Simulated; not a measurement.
Run this with the Python package of the program (0.2.0) and show what comes out.

`ecut_cu3pd.py`
```python
"""Cutoff test for Cu3Pd."""

import csv
import logging
import sys

import dft as az

logging.basicConfig(stream=sys.stdout, format="%(levelname)s %(message)s")
logger = logging.getLogger("run")
logger.setLevel(logging.INFO)

structure = (
    az.Lattice.of((3.69, 0.0, 0.0), (0.0, 3.69, 0.0), (0.0, 0.0, 3.69))
    .atom("Cu", (0.0, 0.5, 0.5))
    .atom("Cu", (0.5, 0.0, 0.5))
    .atom("Cu", (0.5, 0.5, 0.0))
    .atom("Pd", (0.0, 0.0, 0.0))
)

model = (
    structure.calculation()
    .kpoints(6)
    .occupations("fermi_dirac", width=0.1)  # fractional filling near the Fermi level
    .functional(az.Functional.PBE)  # exchange and correlation
)

rows = []
for value in [250, 300, 350, 400, 450, 500]:
    data = model.basis(value).run(threads=1).report
    rows.append((value, data["free_energy_ev"] / len(data["lattice"]["sites"]), data["n_iterations"], data["n_pw"]))

with open("ecut.csv", "w", newline="") as handle:
    writer = csv.writer(handle)
    writer.writerow(["cutoff (eV)", "F/atom (eV)", "iterations", "plane waves"])
    writer.writerows([round(v, 5) if isinstance(v, float) else v for v in row] for row in rows)

# the last row is the reference
for row in rows[:-1]:
    shift = 1000 * (row[1] - rows[-1][1])
    logger.info(f"{row[0]}: {shift:+.2f} meV/atom" + ("  (within 1 meV)" if abs(shift) < 1 else ""))
```

```console
$ python ecut_cu3pd.py
DeckWarning: basis.ecutwfc = 250 eV is below the records' recommended 420 eV, and the density's cutoff is lower with it unless basis.ecutrho_ratio is high enough to keep the records' density cutoff: compare with a run at a higher cutoff
DeckWarning: basis.ecutwfc = 300 eV is below the records' recommended 420 eV, and the density's cutoff is lower with it unless basis.ecutrho_ratio is high enough to keep the records' density cutoff: compare with a run at a higher cutoff
DeckWarning: basis.ecutwfc = 350 eV is below the records' recommended 420 eV, and the density's cutoff is lower with it unless basis.ecutrho_ratio is high enough to keep the records' density cutoff: compare with a run at a higher cutoff
DeckWarning: basis.ecutwfc = 400 eV is below the records' recommended 420 eV, and the density's cutoff is lower with it unless basis.ecutrho_ratio is high enough to keep the records' density cutoff: compare with a run at a higher cutoff
INFO 250: +2367.76 meV/atom
INFO 300: +248.33 meV/atom
INFO 350: +13.56 meV/atom
INFO 400: +3.08 meV/atom
INFO 450: +1.45 meV/atom
```
(Warnings from the package without file and line.)

`ecut.csv`, as written:
```csv
cutoff (eV),F/atom (eV),iterations,plane waves
250,-6709.83142,8,461
300,-6711.95085,8,619
350,-6712.18563,8,739
400,-6712.19611,7,925
450,-6712.19774,7,1045
500,-6712.19919,7,1309
```

What to keep in mind:
- The mesh is modest for a metal, so energies can be off by several to tens of meV an atom and pressures by half a GPa or more; differences at equal mesh fare better.
- The structure is a deposited one; some such entries were measured under pressure or heat, so a shift against it needn't be the functional's error alone.
- Shifts are counted from the last row, which is itself no proven limit.
- Timing: 5.7 s on 1 thread of Intel(R) Xeon(R) 6975P-C (Granite Rapids) (shared host), peak memory 0.42 GiB.

(Lines on the test bed's own set-up are left out of the output.)
